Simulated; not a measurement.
InSb at several levels of theory

One geometry, relaxed with PBE, and single points on it; plane waves with PAW potentials, scalar-relativistic unless the row names spin-orbit coupling. No spin polarisation. Meshes are on the primitive cell of 4 atoms. Gaps are the least over mesh and band path; pressure is positive in compression. Smearing is Gaussian, 0.10 eV.

```xyz
4
Lattice="2.3399 -4.0530 0.0000 2.3399 4.0530 0.0000 0.0000 0.0000 7.7006" Properties=species:S:1:pos:R:3 pbc="T T T"
In    2.3399    1.3514    3.7570
In    2.3399   -1.3514    7.6073
Sb    2.3399    1.3506    6.6388
Sb    2.3399   -1.3506    2.7885
```

```json
{"level": "PBE", "cutoff (eV)": "420", "k mesh": "10×10×6", "gap (eV)": "0", "pressure (GPa)": "0.0", "rough cost with bands (core-min)": "7"}
```

What do r2SCAN, LDA give on the same cell?

```csv
level,cutoff (eV),k mesh,gap (eV),pressure (GPa),rough cost with bands (core-min)
r2SCAN,500,10×10×6,0,-1.4,10
LDA,420,10×10×6,0,-3.2,6
```

Spin-orbit coupling is left out except in a row that names it, which matters for the bands of heavy elements.

This wurtzite form isn't the usual stable structure of the compound.

Hardware for the timed runs behind this: one thread of AMD EPYC (Zen 3). The hosts were shared with other jobs. The program was a development build.
